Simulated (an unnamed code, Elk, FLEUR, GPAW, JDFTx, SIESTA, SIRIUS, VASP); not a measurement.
# Rh: 8 runs at one level of theory

```
Rh
1.0
     0.00000    1.89785    1.89785
     1.89785    0.00000    1.89785
     1.89785    1.89785    0.00000
Rh
1
Direct
  0.00000 0.00000 0.00000
```

Alike in all runs: task equation of state; functional PBEsol; k mesh 12 × 12 × 12; occupations fermi-dirac, width 0.05 eV; no spin polarisation; no spin-orbit coupling.

| program and potentials | plane-wave cutoff (eV) | notes | equilibrium volume (Å³/atom) | bulk modulus (GPa) |
| --- | --- | --- | --- | --- |
| SIRIUS, PseudoDojo 0.4.1 PBEsol standard (scalar relativistic) | 1202 | - | 13.52 | 296.5 |
| FLEUR, all-electron, FLAPW | - | - | 13.49 | 296.3 |
| JDFTx, PseudoDojo-SR-PBEsol-0.4.1-standard with smoothed tails | 1197 | - | 13.52 | 296.6 |
| Elk, all-electron APW+lo, large basis | - | - | 13.49 | 296.6 |
| unnamed code, all-electron LAPW, scalar-relativistic | - | - | 13.49 | 296.4 |
| VASP, PBE PAW files Rh_pv, 520 eV | 520 | potentials made for PBE | 13.50 | 296.2 |
| SIESTA, files PseudoDojo sr-pbesol-0.4.1-standard, DZP (energy shift 0.003 Ry; two zetas on semicore shells) | - | atomic basis | 13.71 | 287.8 |
| GPAW, PAW data sets generated for this functional | 600 | - | 13.60 | 290.5 |

The equilibrium volume spans 13.49 (Elk, all-electron APW+lo, large basis) to 13.71 Å³/atom (SIESTA, files PseudoDojo sr-pbesol-0.4.1-standard, DZP (energy shift 0.003 Ry; two zetas on semicore shells)), with all-electron results at 13.49. The bulk modulus spans 287.8 (SIESTA, files PseudoDojo sr-pbesol-0.4.1-standard, DZP (energy shift 0.003 Ry; two zetas on semicore shells)) to 296.6 GPa (JDFTx, PseudoDojo-SR-PBEsol-0.4.1-standard with smoothed tails), with all-electron results at 296.3 to 296.6. Rows in atomic bases carry the error of their basis and grid, which can be large. For a metal such a mesh isn't converged, which the comparison doesn't need.

Differences between rows come from potentials, basis sets and numerical settings, since the functional is the same but for its coding. Runs on potential files found faulty are left out.

Six of the eight runs agree closely in both volume and stiffness, so the PBEsol equation of state of Rh depends little on whether the core is treated explicitly or through a good potential. The high bulk modulus reflects 4d bonding: the band is more than half full, but its bonding states are filled and its antibonding states only partly so, while compression meets strong kinetic and core-overlap repulsion.

The two outliers, SIESTA and GPAW, are both larger and softer, as expected when d overlap weakens with expansion; among the other six, the small differences show no such link. SIESTA shares its potential family with the plane-wave runs at 13.52 Å³/atom, so its expansion probably stems from the limited atomic basis rather than the pseudopotential. GPAW's offset could come from its data set or its numerical settings. The VASP result suggests that a potential made for PBE costs little here. Agreement between codes doesn't establish how accurately PBEsol describes real rhodium.

Wall time: PBEsol equation of state in the unnamed code, 49 s on one thread. Time covers all that its run computed. The hosts were shared, so times are rough. The unnamed code was a development build.
